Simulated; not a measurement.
Input and command of a calculation (plane waves; scalar-relativistic PAW potentials unless the input names others):

```yaml
crystal:
  lattice:
    - [4.9152816797, 0.0, 0.0]
    - [-2.4576408399, 4.2567588014, 0.0]
    - [0.0, 0.0, 5.2187591588]
  atoms:
    - { symbol: Si, position: [0.4661190445, 0.0, 0.6666666667] }
    - { symbol: Si, position: [0.0, 0.4661190445, 0.3333333333] }
    - { symbol: Si, position: [0.5338809555, 0.5338809555, 0.0] }
    - { symbol: O, position: [0.2739841229, 0.4101484779, 0.2202283379] }
    - { symbol: O, position: [0.5898515221, 0.863835645, 0.8868950046] }
    - { symbol: O, position: [0.136164355, 0.7260158771, 0.5535616712] }
    - { symbol: O, position: [0.4101484779, 0.2739841229, 0.7797716621] }
    - { symbol: O, position: [0.863835645, 0.5898515221, 0.1131049954] }
    - { symbol: O, position: [0.7260158771, 0.136164355, 0.4464383288] }
basis:
  ecutwfc: 420
kpoints:
  mp_grid: { grid: [6, 6, 4] }
hamiltonian:
  xc: pbe
  dispersion: d3bj
  pseudopotentials: { kind: nc }
scf:
  occupations: { method: tetrahedron }
output:
  forces: true
  eigenvalues: true
  stress: true
```

```bash
dft run input.yaml --threads 2 --pin off --max-ram 5120MiB --backend cpu --events-out ev --progress --plain --runs-dir out
```

Abridged log:
```
Warning: output.forces, output.stress, relax.cell or npt_langevin: where a Kohn–Sham band that disperses or a degenerate level is filled in part under the method tetrahedron, the forces or the stress that this run publishes need not agree with its energy (scf.occupations.method in the input reference, under Limitations); prefer a smearing scheme for the forces or the stress
Warning: basis.ecutwfc = 420 eV is below the records' recommended 1240 eV, and the density's cutoff is lower with it unless basis.ecutrho_ratio is high enough to keep the records' density cutoff: compare with a run at a higher cutoff
Basis set: ecut = 420 eV, 2123 PW (Γ), exchange–correlation on 72×72×72 points (8 copies of the dense FFT grid, shifted against one another)
Bands: 33, of which v1, the nominal top of the filled ones, is band 24 counted from 1 (23 counted from 0)
Symmetry: 6 space group operations
k-points: 24 of 144 (time reversal used)
SCF iter   1: F=—  HF=-3059.259570 eV  |F-HF|=—  |Δ(HF+E_count)|=         —  Δρ=1.84e-1  dr2=7.55e0  ethr=3.10e-3  ⟨swp⟩=8.4  Hψ=4818  notcnv=0
SCF iter   2: F=—  HF=-3058.054780 eV  |F-HF|=—  |Δ(HF+E_count)|=    1.20e0  Δρ=8.90e-2  dr2=1.93e0  ethr=3.10e-3  ⟨swp⟩=2.0  Hψ=1702  notcnv=0  defer=75
SCF iter   3: F=—  HF=-3057.847378 eV  |F-HF|=—  |Δ(HF+E_count)|=   2.07e-1  Δρ=1.48e-2  dr2=8.08e-2  ethr=3.10e-3  ⟨swp⟩=3.0  Hψ=1290  notcnv=0  defer=75
SCF iter   4: F=—  HF=-3057.842038 eV  |F-HF|=—  |Δ(HF+E_count)|=   5.34e-3  Δρ=2.23e-3  dr2=2.84e-3  ethr=1.68e-4  ⟨swp⟩=3.0  Hψ=1397  notcnv=0  defer=75
SCF iter   5: F=—  HF=-3057.846792 eV  |F-HF|=—  |Δ(HF+E_count)|=   4.75e-3  Δρ=3.45e-4  dr2=6.74e-5  ethr=5.92e-6  ⟨swp⟩=3.0  Hψ=1436  notcnv=0  defer=75
SCF iter   6: F=—  HF=-3057.828971 eV  |F-HF|=—  |Δ(HF+E_count)|=   1.78e-2  Δρ=9.25e-5  dr2=4.71e-6  ethr=1.40e-7  ⟨swp⟩=3.0  Hψ=1651  notcnv=0  defer=75
SCF iter   7: F=—  HF=-3057.828975 eV  |F-HF|=—  |Δ(HF+E_count)|=   4.13e-6  Δρ=1.84e-5  dr2=2.27e-7  ethr=9.82e-9  ⟨swp⟩=3.1  Hψ=1544  notcnv=0  defer=75
SCF iter   8: F=-3057.828975 eV  HF=-3057.828975 eV  |F-HF|=8.18e-9  |Δ(HF+E_count)|=   2.23e-7  Δρ=6.03e-6  dr2=1.49e-8  ethr=2.08e-10  ⟨swp⟩=9.8  Hψ=3447  notcnv=0
SCF 1 converged in 8 iterations: F = -3057.828975 eV  dr2 = 1.49e-8
SCF converged after 8 iterations
Stability not checked: this state was not tested for a lower state beside it, because cold or Methfessel-Paxton smearing, or corrected tetrahedra, fill the levels in a way that the test cannot read (fill_not_monotonic; see scf.lower_state_search)
Free energy (F): -3057.828975 eV
Harris-Foulkes:  -3057.828975 eV  (|F-HF|=8.18e-9)
Internal energy: -3057.828975 eV  (E = F + TS)
E sigma→0 (E₀):  -3057.828975 eV
Fermi energy:    3.603752 eV
  E_disp       = -1.341150  (pairwise vdW)
--- Forces (eV/Å), atoms counted from 1 ---
  atom   1  Si    -0.62916359     0.00000000     0.00000000
  atom   2  Si     0.31458179    -0.54487165     0.00000000
  atom   3  Si     0.31458179     0.54487165     0.00000000
  atom   4  O      0.22466491    -1.57423523     1.59972358
  atom   5  O      1.25099524     0.98168313     1.59972358
  atom   6  O     -1.47566015     0.59255209     1.59972358
  atom   7  O     -1.47566015    -0.59255209    -1.59972358
  atom   8  O      0.22466491     1.57423523    -1.59972358
  atom   9  O      1.25099524    -0.98168313    -1.59972358
--- Stress (GPa, compression-positive) ---
       23.658810       0.000000       0.000000
        0.000000      23.658810       0.000000
        0.000000       0.000000      30.556450
  P = ⅓ Tr σ = 25.9580 GPa (259.580 kbar)
```

Apart from outputs and empty bands, the input differs from a reference run on usual settings in hamiltonian.pseudopotentials: not typed → {"kind": "nc"}; scf.occupations.width: 0.05 → not typed; scf.occupations.method: "gaussian" → "tetrahedron". The reference, at the same geometry (not necessarily relaxed), gave pressure 7.87 GPa, largest force 0.833 eV/Å, gap on the mesh 6.09 eV. This run converged in 8 SCF iterations (reference: 6) with a total energy on another zero, pressure 25.96 GPa, largest force 2.256 eV/Å, gap on the mesh 4.67 eV. Its cutoff is looser than usual. The Hamiltonian differs as well, so the change in the result can't be put down to that alone.

The run took 2.4 s on 2 threads of Intel(R) Xeon(R) Platinum 8488C (Sapphire Rapids), with other jobs on the host, peak memory 0.34 GiB.